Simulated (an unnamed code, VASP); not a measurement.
## One calculation of AlP, two programs

```
Al P
1.0
     0.00000    2.88357    2.71523
     2.71523    0.00000    2.71523
     2.71523    2.88357    0.00000
Al P
1 1
Cartesian
  0.0000 0.0000 0.0000
  4.0728 4.3254 4.0728
```

Alike in both runs: task single point; functional LDA; k mesh 10 × 10 × 10; occupations gaussian, width 0.05 eV; no spin polarisation.

```csv
,VASP,unnamed code
version,VASP 6.6.1,unnamed code
potentials or method,"VASP PAW LDA potentials, release 64 (Al, P)","scalar-relativistic, plane waves, PAW"
plane-wave cutoff (eV),520,420
valence electrons in the cell,8,8
```

```csv
,VASP,unnamed code,unnamed code less VASP
gap on the k mesh at the Fermi level (eV),1.32,1.33,+0.004
least direct gap on the mesh (eV),2.61,2.60,-0.015
pressure (GPa),-4.7,-4.8,-0.03
largest component of the traceless stress (GPa),2.96,2.96,+0.001
```

The unnamed code warned: «pseudo_functional_mismatch».

A k mesh can miss the band edges.

How long it took:

- unnamed code: 3 s of wall time on 1 thread of an Arm Neoverse V2, started by `dft run input.yaml --threads 1 --pin off --max-ram 2048MiB --backend cpu --events-out ev --progress --plain --runs-dir out`.

Each time is that of a single run on a shared host, so it is rough. A time includes anything else that the run computed. The unnamed code was a development build.
